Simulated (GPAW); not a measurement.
# NaFeO2 (R-3m) in GPAW: reference runs

Aim: a first look at NaFeO2 with PBE, on the cell as given.

Everything below comes from runs of GPAW 26.7.0. Logs are shortened: lines on timing, memory, paths and dates and some standing lists are left out, and cuts for length are marked. The log counts tension as positive stress, the text compression.

### 1 Starting point

It takes space group R-3m (No. 166, trigonal). The conventional cell has a = 3.018 Å, b = 3.018 Å, c = 16.011 Å, α = 90.00°, β = 90.00°, γ = 120.00°. Fe (site symmetry -3m) has 6 O at 2.06 Å as nearest neighbours. Na (site symmetry -3m) has 6 O at 2.35 Å as nearest neighbours. Around O (site symmetry 3m) lie 3 Fe at 2.06 Å and 3 Na at 2.35 Å.

The cell is a database's computed one.

### 2 Single point, PBE, collinear spin, ferromagnetic start

run.py

```python
from ase import Atoms
from ase.dft.bandgap import bandgap
from ase.io import write
from ase.units import Bohr, GPa
from ase.parallel import parprint
from gpaw import GPAW, PW
from gpaw.elf import elf_from_dft_calculation

atoms = Atoms(['Fe', 'Na', 'O', 'O'],
              cell=[[1.5090029946, 0.8712232851, 5.337054717],
                    [-1.5090029946, 0.8712232851, 5.337054717],
                    [0.0, -1.7424465703, 5.337054717]],
              scaled_positions=[[0.5, 0.5, 0.5],
                                [0.0, 0.0, 0.0],
                                [0.23486116, 0.23486116, 0.23486116],
                                [0.76513884, 0.76513884, 0.76513884]],
              pbc=True)
atoms.set_initial_magnetic_moments([3.0, 0.0, 0.0, 0.0])

calc = GPAW(mode=PW(800),
            xc='PBE',
            kpts={'size': (10, 10, 10), 'gamma': True},
            occupations={'name': 'fermi-dirac', 'width': 0.05},
            nbands=27,
            convergence={'density': 1e-05, 'energy': 1e-05},
            maxiter=150,
            txt='gpaw.txt')
atoms.calc = calc
energy = atoms.get_potential_energy()
forces = atoms.get_forces()
stress = atoms.get_stress()
calc.write('gs.gpw')
write('result.traj', atoms)
parprint(f'Energy: {energy:.6f} eV')
parprint('Forces (eV/A):')
parprint(forces.round(4))
parprint('Stress (GPa):', (stress / GPa).round(3))
parprint('Moments:', calc.get_magnetic_moments().round(3))
parprint('Fermi level:', round(calc.get_fermi_level(), 4), 'eV')
parprint(f'Gap: {bandgap(calc)[0]:.4f} eV, direct: {bandgap(calc, direct=True)[0]:.4f} eV')

# fields on the real-space grid
write('density.cube', atoms, data=calc.get_pseudo_density() * Bohr**3)
write('potential.cube', atoms, data=calc.get_electrostatic_potential())
write('spin.cube', atoms, data=(calc.get_pseudo_density(spin=0) - calc.get_pseudo_density(spin=1)) * Bohr**3)
write('elf.cube', atoms, data=elf_from_dft_calculation(calc).data)
```

Potentials or basis: GPAW PAW data sets (gpaw-data 1.2.1), pw.

Run with:

```sh
> OMP_NUM_THREADS=1 mpirun -n 4 gpaw python run.py
```

gpaw.txt:

```text
__  _  _
 | _ |_)|_||  |
 |__||  | ||/\| - 26.7.0

Input parameters:
  mode=PW(ecut=800.0),
  convergence={'density': 1e-05, 'energy': 1e-05},
  kpts=MonkhorstPack(size=(10, 10, 10), gamma=True),
  maxiter=150,
  nbands=27,
  occupations=Occupations(name='fermi-dirac', width=0.05),
  xc=XC(name='PBE')

Diagonalizing LCAO Hamiltonian
Converting LCAO to pw mode

       O

       Fe

       O

       Na

Atoms  # Å, Bohr magnetons
|   | symbol |         x |         y |         z |    initial magnetic moments |
|---|--------|-----------|-----------|-----------|-----------------------------|
| 0 |     Fe |  0.000000 | -0.000000 |  8.005582 | ( 0.0000,  0.0000,  3.0000) |
| 1 |     Na |  0.000000 |  0.000000 |  0.000000 | ( 0.0000,  0.0000,  0.0000) |
| 2 |      O |  0.000000 | -0.000000 |  3.760401 | ( 0.0000,  0.0000,  0.0000) |
| 3 |      O | -0.000000 | -0.000000 | 12.250764 | ( 0.0000,  0.0000,  0.0000) |

Unit cell  # Å
| periodic |         x |         y |        z |  lengths |    angles |
|----------|-----------|-----------|----------|----------|-----------|
|      yes |  1.509003 |  0.871223 | 5.337055 | 5.614292 | 31.183230 |
|      yes | -1.509003 |  0.871223 | 5.337055 | 5.614292 | 31.183230 |
|      yes |  0.000000 | -1.742447 | 5.337055 | 5.614292 | 31.183230 |

Number of symmetries: 12
Symmetry operations  # r_c * U_cc + t_c -> r_c
|    | kind |            matrix            |
|----|------|------------------------------|
|  0 |  E   |  1, 0, 0,  0, 1, 0,  0, 0, 1 |
|  1 |  σ   |  1, 0, 0,  0, 0, 1,  0, 1, 0 |
|  2 |  σ   |  0, 1, 0,  1, 0, 0,  0, 0, 1 |
|  3 |  C3  |  0, 1, 0,  0, 0, 1,  1, 0, 0 |
|  4 |  C3  |  0, 0, 1,  1, 0, 0,  0, 1, 0 |
|  5 |  σ   |  0, 0, 1,  0, 1, 0,  1, 0, 0 |
|  6 |  C2  |  0, 0,-1,  0,-1, 0, -1, 0, 0 |
|  7 |  S6  |  0, 0,-1, -1, 0, 0,  0,-1, 0 |
|  8 |  S6  |  0,-1, 0,  0, 0,-1, -1, 0, 0 |
|  9 |  C2  |  0,-1, 0, -1, 0, 0,  0, 0,-1 |
| 10 |  C2  | -1, 0, 0,  0, 0,-1,  0,-1, 0 |
| 11 |  i   | -1, 0, 0,  0,-1, 0,  0, 0,-1 |

BZ-sampling:
  Number of BZ points: 1000
  Number of IBZ points: 116

  Monkhorst-Pack size: [10, 10, 10]
  Monkhorst-Pack shift: [0.05, 0.05, 0.05]

K-points  # in reciprocal-cell coordinates
|     |                                coordinates |     weight |
|-----|--------------------------------------------|------------|
|   0 | (  0.00000000,   0.00000000,   0.00000000) | 0.00100000 |
|   1 | (  0.10000000,   0.00000000,  -0.10000000) | 0.00600000 |
|   2 | (  0.10000000,   0.00000000,   0.00000000) | 0.00600000 |
|   3 | (  0.10000000,   0.10000000,  -0.10000000) | 0.00600000 |
|   4 | (  0.10000000,   0.10000000,   0.00000000) | 0.00600000 |
|   5 | (  0.10000000,   0.10000000,   0.10000000) | 0.00200000 |
|   6 | (  0.20000000,  -0.10000000,  -0.10000000) | 0.00600000 |
|   7 | (  0.20000000,   0.00000000,  -0.20000000) | 0.00600000 |
|   8 | (  0.20000000,   0.00000000,  -0.10000000) | 0.01200000 |
|   9 | (  0.20000000,   0.00000000,   0.00000000) | 0.00600000 |
| ... |                                            |            |
| 115 | (  0.50000000,   0.50000000,   0.50000000) | 0.00100000 |

Plane wave coefficients: 2183
Cutoff: 800.0 eV

Spin-components: 2 (collinear spins)
Bands:           27
Projectors:      21
Spin-degeneracy: 1
Datatype:        complex128

Parallelization:
  kpt:    4
  domain: 1
  band:   1

Density:
  Valence electrons: 27.0
  Components: 2
  Grid points: [40 40 40]
  Charge: 0.0  # |e|

Potential:
  Grid points: [40 40 40]

species:
  Fe:
    name:    Iron
    Z:       26.0
    valence: 8
    core:    18
    charge:  0.0  # [|e|]
    compensation charges:
      type: gauss
      rc: 0.33  # [Å]
      lmax: 2
    cutoffs:
      filter: 2.06  # [Å]
      core: 2.67  # [Å]
    projectors
    | kind |    occ | energy [eV] | rcut [Å] |
    |------|--------|-------------|----------|
    |   4s |  2.000 |      -5.291 |    1.164 |
    |   4p |  0.000 |      -1.326 |    1.058 |
    |   3d |  6.000 |      -7.505 |    1.058 |
    |    s |        |      21.920 |    1.164 |
    |    p |        |      25.885 |    1.058 |
    |    d |        |      19.706 |    1.058 |

    Using partial waves for Fe as LCAO basis

  Na:
    name:    Sodium
    Z:       11.0
    valence: 7
    core:    4
    charge:  0.0  # [|e|]
    compensation charges:
      type: gauss
      rc: 0.37  # [Å]
      lmax: 2
    cutoffs:
      filter: 2.17  # [Å]
      core: 2.59  # [Å]
    projectors
    | kind |    occ | energy [eV] | rcut [Å] |
    |------|--------|-------------|----------|
    |   3s |  1.000 |      -2.744 |    1.201 |
    |   2p |  6.000 |     -28.672 |    1.217 |
    |   3p |  0.000 |      -0.743 |    1.217 |
    |    s |        |      24.468 |    1.201 |
    |    d |        |       0.000 |    1.238 |

    Using partial waves for Na as LCAO basis

  O:
    name:    Oxygen
    Z:       8.0
    valence: 6
    core:    2
    charge:  0.0  # [|e|]
    compensation charges:
      type: gauss
      rc: 0.21  # [Å]
      lmax: 2
    cutoffs:
      filter: 1.17  # [Å]
      core: 0.83  # [Å]
    projectors
    | kind |    occ | energy [eV] | rcut [Å] |
    |------|--------|-------------|----------|
    |   2s |  2.000 |     -23.961 |    0.688 |
    |   2p |  4.000 |      -9.029 |    0.598 |
    |    s |        |       3.251 |    0.688 |
    |    p |        |      18.182 |    0.598 |
    |    d |        |       0.000 |    0.619 |

    Using partial waves for O as LCAO basis

Reference energy: -43119.769700  # eV

eigensolver:
  PPCG
  Converge bands: occupied
  niter=2

density mixing:
  MSR1-Mixer
  Pratt-step length: 0.05
  Maximum mixing coefficient: 0.75
  Old densities: 10
  SVD Regularization: 0.005
  Good broyden scale: 1.0
  Trust region scale: 1.0
  Backstep threshold: 4.0
  History deletion threshold: 6.0
  Fourier metric: weight=20.0, sigma=0.015

occupation numbers:
  Fermi-Dirac:
    width: 0.0500  # eV

poisson solver:
  ecut: 6400.0  # eV

xc functional:
  name: PBE with 2 nearest neighbor stencil

convergence criteria:
- Maximum integral of absolute [dens]ity change: 1e-05 electrons / valence electron
- Maximum [total energy] change in last 3 cyles: 1e-05 eV / valence electron
- Maximum integral of absolute [eigenst]ate change: 4e-08 eV^2 / valence electron
maximum number of iterations: 150

SCF iterations
|iter     | |      energy | eigst |  dens |  magmom |
|---------|-|-------------|-------|-------|---------|
|iter:   1| |  -28.485901 | -0.17 |       |  +3.0068|
|iter:   2| |  -27.425784 | -2.06 | -0.69 |  +3.0999|
|iter:   3| |  -26.302882 | -1.18 | -0.75 |  +3.7903|
|iter:   4| |  -26.209075 | -1.97 | -1.12 |  +3.6047|
|iter:   5| |  -26.072880 | -2.32 | -1.09 |  +3.9157|
|iter:   6| |  -26.125423 | -2.46 | -1.43 |  +4.4458|
|iter:   7| |  -26.141272 | -3.53 | -1.79 |  +4.7088|
|iter:   8| |  -26.140158 | -4.10 | -2.01 |  +4.7856|
|iter:   9| |  -26.140192 | -4.44 | -2.37 |  +4.8492|
|iter:  10| |  -26.140219c| -5.76 | -3.21 |  +4.8596|
|iter:  11| |  -26.140266c| -6.80 | -3.43 |  +4.8623|
|iter:  12| |  -26.140269c| -7.04 | -3.68 |  +4.8598|
|iter:  13| |  -26.140271c| -7.87c| -4.66 |  +4.8596|
|iter:  14| |  -26.140270c| -8.74c| -5.20c|  +4.8595|

Converged in 14 steps
Energy contributions relative to reference atoms: (reference = -43119.769700)

Energy contributions:
  Kinetic:          34.706541
  Coulomb:         -31.499496
  Zero:              0.497114
  External:          0.000000
  Xc:              -29.837391
  Entropy:          -0.014077
  Spinorbit:         0.000000
  ----------------------------
  Free energy:     -26.147309
  Extrapolated:    -26.140270

dipole moment: (-0.000000, 0.000000, -14.901304)  # |e|*Ang

Total magnetic moment: (0.000000, 0.000000, 4.859504)

Local magnetic moments
|        x |        y |        z |
|----------|----------|----------|
| 0.000000 | 0.000000 | 3.919987 |  # Fe   0
| 0.000000 | 0.000000 | 0.014434 |  # Na   1
| 0.000000 | 0.000000 | 0.255112 |  # O    2
| 0.000000 | 0.000000 | 0.255112 |  # O    3

Fermi level: 5.445
Eigenvalues  # (at kpt = [0.000, 0.000, 0.000])
| band index |      eig [eV] | occ [0-1] |      eig [eV] | occ [0-1] |
|------------|---------------|-----------|---------------|-----------|
|          0 |       -17.133 |     1.000 |       -17.110 |     1.000 |
|        ... |               |           |               |           |
|          5 |        -1.313 |     1.000 |        -0.202 |     1.000 |
|          6 |        -0.423 |     1.000 |         1.585 |     1.000 |
|          7 |        -0.423 |     1.000 |         1.585 |     1.000 |
|          8 |         1.407 |     1.000 |         3.769 |     1.000 |
|          9 |         1.407 |     1.000 |         3.973 |     1.000 |
|         10 |         2.614 |     1.000 |         3.973 |     1.000 |
|         11 |         3.172 |     1.000 |         5.574 |     0.070 |
|         12 |         3.364 |     1.000 |         5.578 |     0.065 |
|         13 |         3.364 |     1.000 |         6.217 |     0.000 |
|         14 |         5.463 |     0.410 |         8.061 |     0.000 |
|         15 |         5.463 |     0.410 |         8.061 |     0.000 |
|         16 |         8.503 |     0.000 |         9.080 |     0.000 |
|         17 |        12.270 |     0.000 |        12.832 |     0.000 |
|         18 |        14.526 |     0.000 |        15.226 |     0.000 |
|         19 |        20.923 |     0.000 |        21.836 |     0.000 |
|        ... |               |           |               |           |
|         26 |        26.894 |     0.000 |        27.485 |     0.000 |

No gap
No difference between direct/indirect transitions

Forces  # eV/Ang
|        x |        y |        z |
|----------|----------|----------|
| -0.00000 | -0.00000 |  0.00000 |  # Fe   0
|  0.00000 |  0.00000 | -0.00000 |  # Na   1
|  0.00000 | -0.00000 |  0.28521 |  # O    2
| -0.00000 |  0.00000 | -0.28521 |  # O    3

Stress tensor  # eV/Ang^3
|         x |         y |         z |
|-----------|-----------|-----------|
| -0.039585 | -0.000000 |  0.000000 |
|  0.000000 | -0.039585 | -0.000000 |
|  0.000000 | -0.000000 | -0.039355 |

# Writing to gs.gpw (mode='')
```

It took 3.5 min on 4 MPI ranks of Arm Neoverse V2, shared host; peak memory 0.41 GiB.

Results:

```yaml
Free_energy: -26.1473 eV
Pressure: 6.3 GPa
Largest_force: 0.285 eV/Å
Band_gap_on_the_k_mesh: none (metal or under the smearing width)
Net_moment: 4.86 μB per cell
Site_moments: Fe +3.92; Na +0.01; O +0.26 μB
```

Forces in eV/Å, atoms in the order of the input:
```
Fe   0.000  0.000  0.000
Na   0.000  0.000  0.000
O    0.000  0.000  0.285
O    0.000  0.000 -0.285
```

Levels at points of the mesh, in eV from the Fermi level:
Spin up:
| k point | band 12 | band 13 | band 14 | band 15 | band 16 | band 17 | band 18 | band 19 | band 20 | band 21 |
| --- | --- | --- | --- | --- | --- | --- | --- | --- | --- | --- |
| (0.00, 0.00, 0.00) | -2.27 | -2.08 | -2.08 | 0.02 | 0.02 | 3.06 | 6.82 | 9.08 | 15.48 | 15.48 |
| (0.50, 0.00, 0.00) | -3.39 | -3.24 | -2.94 | -0.63 | -0.09 | 8.34 | 8.42 | 9.38 | 10.39 | 12.64 |
| (0.50, 0.50, 0.00) | -3.25 | -3.10 | -3.02 | -0.41 | -0.07 | 6.83 | 8.85 | 9.36 | 11.00 | 12.11 |
| (0.50, 0.50, 0.50) | -2.56 | -2.15 | -2.15 | 0.07 | 0.07 | 5.11 | 5.34 | 8.88 | 14.39 | 15.34 |
Spin down:
```
           k point  band 7  band 8  band 9  band 10  band 11  band 12  band 13  band 14  band 15  band 16
(0.00, 0.00, 0.00)   -3.86   -3.86   -1.68    -1.47    -1.47     0.13     0.13     0.77     2.62     2.62
(0.50, 0.00, 0.00)   -4.70   -3.58   -3.58    -2.83    -2.65     0.02     0.77     0.95     2.31     2.60
(0.50, 0.50, 0.00)   -4.78   -3.58   -3.30    -2.66    -2.52    -0.11     0.77     0.94     2.45     2.62
(0.50, 0.50, 0.50)   -3.83   -3.83   -2.97    -1.54    -1.54     0.13     0.14     0.82     2.66     2.66
```

Caveat: a cell with one magnetic atom can't hold antiferromagnetic order, which such compounds often take; semilocal functionals often make such compounds metallic where correlation or magnetic order opens a gap, which also shifts bond lengths; the program warned that so skewed a cell can give wrong results.
